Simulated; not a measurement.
# TiH₈N₂F₆, one structure, two calculations

Cell: a computed structure from the Materials Project (it need not be an observed phase).

```cif
data_TiH8N2F6
_symmetry_space_group_name_H-M 'C2/m'
_symmetry_Int_Tables_number 12
_cell_length_a 9.9317
_cell_length_b 5.7399
_cell_length_c 4.7595
_cell_angle_alpha 90.000
_cell_angle_beta 90.439
_cell_angle_gamma 90.000
loop_
_atom_site_label
_atom_site_type_symbol
_atom_site_symmetry_multiplicity
_atom_site_Wyckoff_symbol
_atom_site_fract_x
_atom_site_fract_y
_atom_site_fract_z
Ti Ti 2 a 0.0000 0.0000 0.0000
H2 H 4 i 0.6655 0.0000 0.0277
H4 H 8 j 0.2830 0.8541 0.6914
H6 H 4 i 0.4292 0.0000 0.6874
N N 4 i 0.6675 0.0000 0.2430
F12 F 8 j 0.5776 0.2657 0.7764
F13 F 4 i 0.8432 0.0000 0.7755
```

One atom of each set is listed; the run and its k-mesh use a cell of 17 atoms with edges of 5.74, 5.74, 4.76 Å.

First run. Computed with an electronic-structure code: DFT, PBE, plane waves and PAW, scalar-relativistic, 420 eV cutoff, Γ-centred 5×5×5 k-points, Fermi–Dirac smearing 0.02 eV.

```
site  V_zz (10²¹ V/m²)     η
  Ti              0.71  0.09
  H2              3.12  0.00
  H4              3.35  0.02
  H6              3.36  0.02
   N             -0.39  0.04
 F12              4.55  0.27
 F13              4.52  0.28
```

Second run. The same atoms and settings, except that the functional is r2SCAN and the cutoff is 500 eV.

**Question.** Given the first result, estimate the second.

**Answer.** 

```csv
site,V_zz,η,change of V_zz
Ti,0.69,0.10,-0.02
H2,3.04,0.00,-0.08
H4,3.28,0.02,-0.07
H6,3.29,0.02,-0.07
N,-0.39,0.04,0.00
F12,4.78,0.24,+0.23
F13,4.75,0.25,+0.23
```

The largest change of V_zz is on F13, from 4.52 to 4.75. In per cent, |V_zz| changes by -4 on Ti, -3 to -2 on H, +5 on F (all sites that start above 0.5).

The lattice is static: at room temperature ammonium may turn and average the couplings of its hydrogen.
For the first run: At this cell the principal stresses reach 5 GPa in size with PBE, which can matter for small gradients. The largest force is 0.3 eV/Å, so the atoms aren't at the calculated equilibrium and relaxing them would move these values.

Cost: of two timed runs behind this (inputs of 17 atoms), the shorter took 11 s of wall time and the longer 22 s, on one thread of Intel Xeon 6975P-C (Granite Rapids). Launch command: `dft run input.yaml --threads 1 --pin off --max-ram 2560MiB --backend cpu --events-out ev --progress --plain --runs-dir out`. The hosts were shared, and the program was a development build.
